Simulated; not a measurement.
# InGaP2: a single-point run

The task is a single-point run on InGaP2. The structure is shown as the input types it.

Method: density functional or hybrid calculation with the settings of its input, plane waves (as first typed).

### 1 Starting point

The structure is trigonal, space group R3m (No. 160). The conventional cell has a = 4.015 Å, b = 4.015 Å, c = 19.755 Å, α = 90.00°, β = 90.00°, γ = 120.00°. In (site symmetry 3m) is surrounded by 4 P at 2.50 to 2.55 Å. Around Ga (site symmetry 3m) lie 4 P at 2.35 to 2.43 Å. P (site symmetry 3m) has 1 Ga at 2.35 Å and 3 In at 2.50 Å as nearest neighbours. P (site symmetry 3m) has 3 Ga at 2.43 Å and 1 In at 2.55 Å as nearest neighbours.

Coordinates:

```cif
data_structure
_symmetry_space_group_name_H-M 'P 1'
_symmetry_Int_Tables_number 1
_cell_length_a 6.9809
_cell_length_b 6.9809
_cell_length_c 6.9809
_cell_angle_alpha 33.424
_cell_angle_beta 33.424
_cell_angle_gamma 33.424
_cell_volume 91.92
loop_
_atom_site_label
_atom_site_type_symbol
_atom_site_fract_x
_atom_site_fract_y
_atom_site_fract_z
_atom_site_occupancy
In1 In 0.50058 0.50058 0.50058 1
Ga1 Ga 0.00022 0.00022 0.00022 1
P1 P 0.11932 0.11932 0.11932 1
P2 P 0.62988 0.62988 0.62988 1
```

### 2 The run

The input, input.yaml:

```yaml
crystal:
  lattice:
    - [2.0074247516, 1.1589872207, 6.5848576661]
    - [-2.0074247516, 1.1589872207, 6.5848576661]
    - [0.0, -2.3179744415, 6.5848576661]
  atoms:
    - { symbol: In, position: [0.5005805722, 0.5005805722, 0.5005805722] }
    - { symbol: Ga, position: [0.0002204303, 0.0002204303, 0.0002204303] }
    - { symbol: P, position: [0.1193221809, 0.1193221809, 0.1193221809] }
    - { symbol: P, position: [0.6298758166, 0.6298758166, 0.6298758166] }
kpoints:
  mp_grid: { grid: [6, 6, 6] }
hamiltonian:
  xc: pbesol
scf:
  occupations: { method: fixed }
  n_extra_bands: 5
  max_iter: 86
output:
  forces: true
  stress: true
  eigenvalues: true
basis:
  ecutrho_ratio: 1
```

Launch:

```
$ dft run input.yaml --threads 4 --pin off --max-ram 4608MiB --backend cpu --events-out ev --progress --plain --runs-dir out
```

What happens when this is run?

The run converged and reported no error, with warnings (cutoff below recommended). Its log warns: «basis.ecutrho_ratio = 1 (ecutrho = 420 eV) is below the records' recommended 1680 eV»

In the input, basis.ecutrho_ratio is 1. The density cutoff must be at least four times the energy cutoff of the waves.

To check: delete basis.ecutrho_ratio (the default then holds).

Run times: of two timed runs behind this (inputs of 4 atoms), the shorter needed 3.6 s of wall time and the longer 4 s, on 4 threads of Arm Neoverse N1. Among them: PBEsol single point, 4 s. The hosts were shared with other jobs. The program was a development build.
